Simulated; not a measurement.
# Be$_{2}$B: strain energy, fitted

Be$_{2}$B, Fm-3m, a = 4.569 Å. The structure is a COD entry; whether it is the stable form wasn't checked. The program: PBE, PAW, 420 eV, Γ-centred 12×12×8 mesh on 6 atoms, Gaussian smearing 0.10 eV; no spin polarisation. Series: biaxial strain in the a-b plane, c and atoms relaxed; x is the strain in per cent. The axes a, b, c are those of the computed cell (3.231, 3.231, 4.569 Å), along [1 1 0], [-1 1 0], [0 0 1] of the cell named above. y is the free energy over the unstrained cell, V0 = 7.949 Å³/atom.

```
x (%) y (meV/atom)
 -6.0             ?
 -4.0         24.70
 -2.0          6.65
  0.0          0.00
  2.0          6.80
  4.0         25.58
  6.0         54.88
```

**Question.** Fit y = c2 x² + c3 x³ to the other rows, turn c2 into a modulus, and predict the missing energy.

**Answer.** Least squares on the rows shown. y = 1.5526 x² − 0.0029376 x³. In eV per unit strain² c2 is 15.53; M is the biaxial modulus (E = M V0 ε²): 15.53 × 160.2 / (7.949) = 313 GPa. With a term in x⁴ added, the coefficient of x² becomes 1.654, 7 % more, which shows how far this figure hangs on the form. At x = -6.0 the fit asked for gives 56.53 meV/atom. The run gave 50.55 meV/atom, so the fit is 5.98 meV/atom too high, 11 % of the span of the series, against an rms of 0.58 meV/atom on the fitted rows. The row lies outside the fitted range. With a term in x⁴ added, a fit to the same known rows predicts 51.59 meV/atom, so most of the miss is curvature that the known rows already hold.

Wall-clock times with 6 atoms in the input, where recorded: PBE single point, 4.8 s; PBE cell relaxation (6 runs), 25 to 41 s each. They ran on one thread (processor not recorded). Each time covers all that its run computed. The program was a development build.
